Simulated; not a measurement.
A point defect in Ga2O3

These are results of DFT PBE, scalar-relativistic, plane waves, PAW, not measurements. Settings: 420 eV cutoff, 2×2×2 k-mesh, shifted by half a step, Gaussian smearing of 0.01 eV, collinear spin.

Host crystal, relaxed:

```
CELL_PARAMETERS angstrom
2.52881 1.46001 4.54087
-2.52881 1.46001 4.54087
0.00000 -2.92002 4.54087
ATOMIC_POSITIONS crystal
Ga 0.85584 0.85584 0.85584
Ga 0.64416 0.64416 0.64416
Ga 0.14416 0.14416 0.14416
Ga 0.35584 0.35584 0.35584
O 0.75000 0.44687 0.05313
O 0.44687 0.05313 0.75000
O 0.05313 0.75000 0.44687
O 0.25000 0.55313 0.94687
O 0.94687 0.25000 0.55313
O 0.55313 0.94687 0.25000
```

Supercell of 40 atoms, rows in host cell vectors: -1 1 1; 1 -1 1; 1 1 -1. Atoms relax at the host's cell, keeping the symmetry that the supercell leaves at the site. The cell is small, so energies carry finite-size errors of tenths of an eV. The host's Kohn–Sham gap is 2.40 eV. Atoms are taken from and returned to the elements' standard states. Charged cells are corrected for image charges with the computed static dielectric tensor (mean 16.4) and aligned with the host's potential at far atoms (alignment terms reach 0.15 eV; the program doubts the alignment in some charges, where it is up to 0.15 eV). No band-filling term is added, and the Fermi level counts from the host's valence band top.

The defect is a foreign atom on a Ga site at (0.856, 0.856, 0.856) of the host cell.

| charge | E_f at the valence band top (eV) | over the neutral state (eV) | moment (μB) | largest move (Å) | atoms near the site |
| --- | --- | --- | --- | --- | --- |
| +1 | -1.47 | -1.22 | 2.00 | 0.11 | 3 O at 1.88 Å, 3 O at 2.03 Å, 1 Ga at 2.90 Å |
| 0 | -0.25 | 0.00 | 3.00 | 0.11 | 3 O at 1.99 Å, 3 O at 2.03 Å |
| -1 | 3.77 | 4.02 | 3.50 | 0.10 | 3 O at 1.99 Å, 3 O at 2.04 Å |

Among the charges computed the stable one is +1 at the valence band top, changing to 0 at 1.22 eV. In charge -1 the extra carrier would gain by moving to a band edge of the host, so it isn't bound in the gap. In charge -1 the cell has partly filled bands: a level of the defect may be part filled, the carrier may sit in the host's bands, or levels may cross between the k points, so transitions that involve it are doubtful. Fractional moments come from partly filled bands of the small cell.

Q: Which element is it? Judge by the nearest distance in charge 0 and covalent radii.
A. Cr
B. Re
C. Si
D. V
E. Mo

A: A. The nearest neighbour is O at 1.99 Å, and the summed covalent radii with O are 2.05 Å for Cr, 2.20 Å for Mo, 2.17 Å for Re, 1.77 Å for Si, 2.19 Å for V, so Cr fits best. Bonds can miss such sums by a tenth of an ångström or more.

This form isn't the usual stable structure of the compound.

Timing: 7 of the runs behind this (inputs of 2 to 40 atoms) needed 3.1 to 41 s of wall time each (median 28 s), on 1 to 4 threads of AMD EPYC 9R45 (Zen 5) or Arm Neoverse V2 (where recorded). Of these: PBE single point, 3.1 s on 4 threads; PBE relaxation (3 runs), 26 to 41 s each on 4 threads. Launch command of the longest: `dft run input.yaml --threads 4 --pin off --max-ram 10240MiB --backend cpu --events-out ev --progress --plain --runs-dir out`. Each time covers all that its run computed. Some machines were shared, so the times are rough. The program was a development build.
